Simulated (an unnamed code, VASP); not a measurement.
# Sn24O48F (start site: F_i (void)) in two plane-wave programs, part 2 of 2

Wanted: the spread between two codes on one cell, functional and k mesh. Of the first pair: The structure shown is the start of the unnamed-code relaxation below; VASP solves that cell, so the two are compared at the walk's first step.

VASP 6.6.1 and the unnamed code.

So far: The structure; the unnamed code: relaxation, r2SCAN.

## 3. VASP: single point, r2SCAN, start cell, pair 1

Level of this step: r2SCAN, spin-polarised from a ferromagnetic start; plane waves and PAW (Sn_d, O, F) (VASP).

The same cell, functional and mesh now go to VASP, with its own data sets.

Lines of VASP's logs that name or quote its potential files are left out.

INCAR reads:

```
SYSTEM = Sn24O48F
PREC = Accurate
ENCUT = 580
EDIFF = 1E-06
NELM = 200
ISMEAR = 0
SIGMA = 0.01
LREAL = Auto
ALGO = Normal
METAGGA = R2SCAN
LASPH = .TRUE.
NBANDS = 368
ISPIN = 2
MAGMOM = -0 -0 -0 -0 -0 -0 -0 -0 -0 -0 -0 -0 -0 0 -0 0 -0 -0 -0 0 -0 0 -0 -0 -0 0 -0 0 -0 0.01 -0 0 -0 0.01 0.31 -0 -0 0 -0 -0 -0 0 -0 -0 -0 0 0 0.01 0 -0 0 -0 0.01 -0 0 -0 0.01 -0 -0 0.31 0 -0 -0 -0 0 -0 -0 -0 0 -0 0.01 0 0.37
LORBIT = 11
LWAVE = .FALSE.
LCHARG = .FALSE.
ISIF = 2
ISYM = 0
NUPDOWN = 1
GGA_COMPAT = .FALSE.
LMIXTAU = .TRUE.
NCORE = 2
```

POSCAR reads:

```
Sn24O48F
1.0
    9.5155030731      0.0000000000      0.0000000000
    0.0000000000      9.5155030731      0.0000000000
    0.0000000000      0.0000000000      9.6020443945
Sn O F
24 48 1
Direct
    0.2551035906      0.2512092090      0.1663509284
    0.9983173775      0.9950229641      0.9999072073
    0.2540718007      0.2531373256      0.4989194804
    0.9953525316      0.9976855664      0.3341353016
    0.2535558006      0.2497421294      0.8295079332
    0.0006243495      0.0012546893      0.6616480552
    0.2466884811      0.7459602446      0.1672316784
    0.9972808584      0.4955985999      0.9990891523
    0.2499385457      0.7465243766      0.5039049812
    0.0034779033      0.5003211037      0.3294429676
    0.2502461490      0.7448842111      0.8344971832
    0.9988959070      0.4989979997      0.6616734665
    0.7453300099      0.2509310314      0.1688681007
    0.4989693097      0.0050255882      0.9988734691
    0.7531364285      0.2458294619      0.5006109952
    0.4953702357      0.9992832749      0.3356914286
    0.7520889800      0.2461621821      0.8362255651
    0.4964167384      0.0034951384      0.6650825322
    0.7506018279      0.7527747030      0.1710482614
    0.5027563927      0.5022758086      0.9961833128
    0.7485494929      0.7516039819      0.5047457396
    0.5011059282      0.5047579685      0.3314145269
    0.7530652815      0.7484311597      0.8294000395
    0.5001778638      0.5051934683      0.6658947550
    0.0971085809      0.4026040421      0.1718605885
    0.4080382267      0.0984130837      0.1668114554
    0.1561773443      0.1509818229      0.9963758760
    0.3473418036      0.3510919995      0.9967129917
    0.0993839204      0.4001122138      0.4963069118
    0.4021320755      0.0961029588      0.5050578607
    0.1518060568      0.1478757339      0.3328019397
    0.3447419411      0.3496339578      0.3294200558
    0.0956794394      0.3979143269      0.8337942079
    0.4077155953      0.0983683146      0.8351356930
    0.1542532212      0.1556081679      0.6709879412
    0.3448770890      0.3436651720      0.6700517864
    0.0966539544      0.9064051510      0.1627426344
    0.4000167906      0.5978087502      0.1624305133
    0.1532525384      0.6508807734      0.9952308073
    0.3438964787      0.8509282103      0.0015959101
    0.1020656493      0.9023216044      0.4986641181
    0.4018125968      0.6008238299      0.5034134192
    0.1485333975      0.6556295502      0.3324202502
    0.3448528128      0.8514822535      0.3350615627
    0.1020868779      0.9039391752      0.8343671067
    0.4053066843      0.5984015723      0.8288715062
    0.1532081897      0.6580896409      0.6655116075
    0.3423882032      0.8452693397      0.6649553718
    0.5986777532      0.4037316756      0.1617802351
    0.9081308611      0.0980204612      0.1665866074
    0.6568845548      0.1496986538      0.9987516200
    0.8498006819      0.3460311005      0.9956882099
    0.5987926183      0.4000420126      0.5039537208
    0.9045213830      0.0924343141      0.4979933235
    0.6492126536      0.1553435471      0.3361108184
    0.8500930469      0.3458967933      0.3374118955
    0.5927607775      0.4031842532      0.8363636607
    0.8980176807      0.0954973156      0.8341779803
    0.6527707418      0.1579810325      0.6651080476
    0.8480314638      0.3510538512      0.6698628683
    0.5955881635      0.9016627848      0.1618297038
    0.8980726436      0.5976241042      0.1648778047
    0.6549490817      0.6532214800      0.9951820677
    0.8475467811      0.8419683057      0.0013053470
    0.5959495737      0.9004030511      0.5044151850
    0.9039657634      0.5980160961      0.5050185982
    0.6505008671      0.6496878780      0.3300878302
    0.8428953192      0.8439360419      0.3343053696
    0.6005227423      0.9064080936      0.8314555393
    0.8988062885      0.5993643170      0.8311604979
    0.6574161084      0.6546872984      0.6688627688
    0.8496301181      0.8443559881      0.6703346429
    0.9995803690      0.2503133026      0.7448186767
```

KPOINTS reads:

```
Points of the shifted mesh
1
Reciprocal
 0.2500000000  0.2500000000  0.2500000000 1
```

Potentials, in the order of the species: Sn_d, O and F (PBE family, release 64).

Command:

```bash
> mpirun -np 8 vasp_std
```

Numbers of over 12 decimals in the logs are rounded to 6 here.

The log of the run:

```text
[banner, memory and clock lines left out]
running    8 mpi-ranks, on    1 nodes
[...]
|                                                                             |
|               ----> ADVICE to this user running VASP <----                  |
|                                                                             |
|     You enforced a specific xc type in the INCAR file but a different       |
|     [... a line on the potential file left out ...]
|     I HOPE YOU KNOW WHAT YOU ARE DOING!                                     |
|                                                                             |

 LDA part: xc-table for (None), standard interpolation
 POSCAR, INCAR and KPOINTS ok, starting setup
[...]
entering main loop
       N       E                     dE             d eps       ncg     rms          rms(c)
DAV:   1     0.147249034201E+05    0.14725E+05   -0.25484E+05  1472   0.298E+03
DAV:   2     0.273884298678E+04   -0.11986E+05   -0.11505E+05  1472   0.949E+02
DAV:   3    -0.734963116723E+03   -0.34738E+04   -0.32889E+04  1528   0.380E+02
DAV:   4    -0.121477522954E+04   -0.47981E+03   -0.46878E+03  1696   0.148E+02
[...]
DAV:  22    -0.101238371068E+04   -0.27578E-05   -0.28931E-06  1136   0.544E-03    0.326E-03
DAV:  23    -0.101238371226E+04   -0.15815E-05   -0.21743E-06   968   0.358E-03    0.138E-03
DAV:  24    -0.101238371261E+04   -0.35290E-06   -0.40347E-07   784   0.266E-03
   1 F= -.10123837E+04 E0= -.10123837E+04  d E =-.207846E-11  mag=     1.0000
```

OUTCAR, selected parts (step 3):

```text
  FREE ENERGIE OF THE ION-ELECTRON SYSTEM (eV)
  ---------------------------------------------------
  free  energy   TOTEN  =     -1012.3837126108 eV

  energy  without entropy=    -1012.3837126108  energy(sigma->0) =    -1012.38371261

 magnetization (x)
# of ion       s       p       d       tot
------------------------------------------
    1       -0.000  -0.000   0.000  -0.000
    2       -0.000  -0.000   0.000  -0.000
    3       -0.000   0.000   0.002   0.001
    4       -0.000  -0.000  -0.000  -0.000
    5       -0.001  -0.003  -0.001  -0.005
    6       -0.001  -0.002  -0.001  -0.004
    7       -0.000  -0.000  -0.000  -0.000
    8       -0.000  -0.000   0.000  -0.001
    9       -0.000  -0.000  -0.000  -0.000
   10       -0.000  -0.000  -0.000  -0.000
   11       -0.000  -0.000   0.000  -0.000
   12       -0.001  -0.002  -0.001  -0.004
   13       -0.000  -0.000  -0.000  -0.000
[...]
--------------------------------------------------
tot          0.015   0.898  -0.002   0.911
```

The run ends at a pressure of 4.36 GPa, with forces up to 6.4 eV/Å.

## 4. Comparison

Known differences besides the potentials themselves: VASP starts from the moments at which the unnamed code ended; VASP keeps PBE cores, the unnamed code makes them for the functional; fixed occupations in the unnamed code, narrow Gaussian smearing in VASP; the cutoff is 500 eV in the unnamed code and 580 eV in VASP (PREC = Accurate, projectors in real space). Total energies have different zeros and are not compared.

Forces on 10 of the 73 atoms, those with the largest forces and the largest differences (eV/Å; atoms numbered as in POSCAR):

```tsv
atom	unnamed code x, y, z	VASP x, y, z
Sn5	-0.424, 0.177, 2.528	-0.416, 0.162, 2.596
Sn12	1.254, 0.487, 1.833	1.315, 0.516, 1.892
Sn23	-0.624, 1.015, 2.098	-0.653, 1.066, 2.143
O33	2.451, 5.351, 2.433	2.476, 5.332, 2.406
O35	2.510, -2.405, -2.039	2.485, -2.438, -2.075
O36	1.052, 1.121, -1.196	1.115, 1.186, -1.229
O57	0.776, -0.653, -0.993	0.832, -0.716, -1.034
O58	-1.403, -4.539, 1.834	-1.386, -4.559, 1.821
O60	-3.250, 1.072, -1.234	-3.269, 1.059, -1.242
F73	-0.894, -1.051, -3.939	-0.890, -1.048, -3.933
```

The forces differ by 29 meV/Å r.m.s., which is 2.9 % of the r.m.s. force of 1.022 eV/Å (both taken over all components). Moments aren't recorded for both runs of this pair, so they may hold unlike magnetic states.

## 5. The unnamed code: relaxation, r2SCAN

This run makes the geometry at which the two programs are then compared.

The structure compared here is the end of the unnamed-code relaxation.

This is the run of step 2 again, met here at its other cell.

## 6. VASP: single point, r2SCAN, relaxed atoms in a fixed cell, pair 2

The same cell, functional and mesh now go to VASP, with its own data sets.

INCAR is that of step 3.

POSCAR reads:

```
Sn24O48F
1.0
    9.5155030700      0.0000000000      0.0000000000
    0.0000000000      9.5155030700      0.0000000000
    0.0000000000      0.0000000000      9.6020443900
Sn O F
24 48 1
Direct
    0.2482819377      0.2476935001      0.1674924040
    0.9985434229      0.9988168582      0.0010505842
    0.2542236197      0.2513809356      0.4991627442
    0.9985922226      0.9988374388      0.3339712528
    0.2542295427      0.2513320497      0.8359127606
    0.9964119370      0.0016385370      0.6675372204
    0.2509284812      0.7526259134      0.1675429361
    0.0016157778      0.5012036719      0.0010909752
    0.2487722641      0.7509540279      0.5007166631
    0.0016248297      0.5012125290      0.3339205651
    0.2487776284      0.7508835195      0.8342616075
    0.0037931039      0.4984103825      0.6675633413
    0.7519731318      0.2523365088      0.1674804895
    0.5011979536      0.9993257567      0.0013599787
    0.7459302870      0.2486496317      0.4991534336
    0.5012705853      0.9993593054      0.3336876749
    0.7459202320      0.2487156047      0.8358745673
    0.5006250356      0.9986598297      0.6674676060
    0.7492424333      0.7474315496      0.1675613306
    0.4990106808      0.5007067481      0.0014082542
    0.7514446366      0.7490820278      0.5007492420
    0.4989722058      0.5006623764      0.3336598761
    0.7514139623      0.7491545064      0.8342495656
    0.4995450449      0.5013843785      0.6674725514
    0.0971250671      0.4023853858      0.1675116842
    0.4007605949      0.0943369376      0.1675187665
    0.1511848421      0.1537863148      0.9982956353
    0.3486101702      0.3457698131      0.0038117116
    0.1078585817      0.4121306059      0.4973766076
    0.4084089993      0.0994177419      0.4996222611
    0.1511937673      0.1538431946      0.3367597143
    0.3486029203      0.3457296098      0.3311954122
    0.1078042434      0.4120022366      0.8377090380
    0.4084057687      0.0993404561      0.8353845799
    0.1812976576      0.1282878085      0.6675373306
    0.3458826343      0.3482728726      0.6675465870
    0.0985218352      0.9058930714      0.1675121369
    0.4030353845      0.5986445961      0.1675225654
    0.1522811657      0.6562864607      0.0026271560
    0.3472184068      0.8481363724      0.9998780437
    0.0947012027      0.9030589071      0.5011098646
    0.4019671855      0.5977582913      0.5005158616
    0.1522411644      0.6562995482      0.3324327755
    0.3472817992      0.8481843020      0.3351224371
    0.0946904905      0.9029782343      0.8339480244
    0.4019994686      0.5977341018      0.8344849485
    0.1527477938      0.6550525340      0.6674815181
    0.3471282090      0.8476476026      0.6674807792
    0.5994670256      0.4056292201      0.1675242713
    0.9031076417      0.0976210207      0.1674982415
    0.6516492617      0.1542249302      0.0038116996
    0.8490118156      0.3462457482      0.9982576144
    0.5918117559      0.4006523280      0.4996415540
    0.8923485194      0.0879900778      0.4973923490
    0.6516516788      0.1542651177      0.3311871325
    0.8489841741      0.3462137714      0.3367348946
    0.5918196916      0.4007211205      0.8353723988
    0.8923904630      0.0880509954      0.8376356359
    0.6542541424      0.1517478329      0.6675466183
    0.8190358193      0.3715880062      0.6674696820
    0.5971422574      0.9013822744      0.1675224074
    0.9016641649      0.5941952638      0.1675019713
    0.6529717619      0.6518933986      0.9999133273
    0.8478957706      0.8437613819      0.0026051951
    0.5982741958      0.9022425158      0.5005230872
    0.9054984689      0.5969441063      0.5011002936
    0.6529542117      0.6518245970      0.3351657763
    0.8479553381      0.8437554744      0.3324283602
    0.5981840597      0.9022629855      0.8344585719
    0.9054605365      0.5970181215      0.8339636515
    0.6530517538      0.6523801618      0.6675184052
    0.8474633737      0.8449852358      0.6674932248
    0.0002308858      0.2499875861      0.6673730734
```

KPOINTS is that of step 3.

Command:

```bash
> mpirun -np 8 vasp_std
```

The log of the run:

```text
[banner, memory and clock lines left out]
running    8 mpi-ranks, on    1 nodes
[...]
[... a notice as in an earlier step ...]

 LDA part: xc-table for (None), standard interpolation
 POSCAR, INCAR and KPOINTS ok, starting setup
[...]
entering main loop
       N       E                     dE             d eps       ncg     rms          rms(c)
DAV:   1     0.147139669288E+05    0.14714E+05   -0.25503E+05  1472   0.298E+03
DAV:   2     0.272019322345E+04   -0.11994E+05   -0.11516E+05  1472   0.949E+02
DAV:   3    -0.735538311407E+03   -0.34557E+04   -0.32744E+04  1520   0.379E+02
DAV:   4    -0.121826783904E+04   -0.48273E+03   -0.47104E+03  1696   0.147E+02
[...]
DAV:  23    -0.101750850989E+04   -0.34488E-05   -0.17056E-06   920   0.559E-03    0.247E-03
DAV:  24    -0.101750851166E+04   -0.17691E-05   -0.16946E-06   896   0.355E-03    0.659E-04
DAV:  25    -0.101750851228E+04   -0.61667E-06   -0.45922E-07   784   0.212E-03
   1 F= -.10175085E+04 E0= -.10175085E+04  d E =-.146147E-29  mag=     1.0000
```

From OUTCAR (step 6):

```text
  FREE ENERGIE OF THE ION-ELECTRON SYSTEM (eV)
  ---------------------------------------------------
  free  energy   TOTEN  =     -1017.5085122753 eV

  energy  without entropy=    -1017.5085122753  energy(sigma->0) =    -1017.50851228

 magnetization (x)
# of ion       s       p       d       tot
------------------------------------------
    1       -0.000  -0.000   0.000  -0.000
    2       -0.000  -0.000  -0.000  -0.000
    3       -0.001  -0.003  -0.001  -0.006
    4       -0.000  -0.000  -0.000  -0.000
    5       -0.002  -0.003  -0.001  -0.006
    6       -0.002  -0.004  -0.001  -0.007
    7       -0.000  -0.000  -0.000  -0.000
    8       -0.000  -0.000  -0.000  -0.000
    9       -0.000  -0.000  -0.000  -0.000
   10       -0.000  -0.000  -0.000  -0.000
   11       -0.000  -0.000  -0.000  -0.000
   12       -0.002  -0.004  -0.001  -0.007
   13       -0.000  -0.000   0.000  -0.000
[...]
--------------------------------------------------
tot          0.000   0.923  -0.007   0.916
```

The run ends at a pressure of 2.09 GPa, with forces up to 0.049 eV/Å.

## 7. Comparison

What differs besides the data sets and the points named for the pairs above, as far as they apply: site moments are counted in spheres of each program's own size. Total energies have different zeros and are not compared.

Both answers:

```tsv
quantity	unnamed code	VASP	difference
total moment, fixed by the input (μB)	1.00	1.00	0.00
moment on F73 (μB)	0.37	0.36	+0.01
moment on O35 (μB)	0.31	0.29	+0.02
moment on O60 (μB)	0.31	0.29	+0.02
```

The largest component of a force difference here is 32 meV/Å.

## 8. Results

```
r.m.s. force difference (single point, r2SCAN, start cell, pair 1)                    : 2.9 % of the r.m.s. force
r.m.s. force difference (single point, r2SCAN, relaxed atoms in a fixed cell, pair 2) : 16 meV/Å
```

In words: The r.m.s. force difference is 16 meV/Å (single point, r2SCAN, relaxed atoms in a fixed cell, pair 2), beyond the 12 meV/Å picked in this series as the mark of a large difference. What causes the difference of the single point, r2SCAN, relaxed atoms in a fixed cell, pair 2 pair stays open here. How closely two codes agree says nothing of how well the functional describes the real material.

[Lines on the potential files, build, host, timing and source positions are cut from VASP's logs without a mark.]

[Logs are printed without paths, hosts, clocks, repeated set-up lines and the standing remarks that a program may print on its own settings, such as how far it seeks lower states.]

[Hosts, paths, dates, database ids (printed as entryN), source tags and the programs' standing remarks are cut or masked in the printed files.]

[VASP runs that did not converge can be left out without a line of their own.]
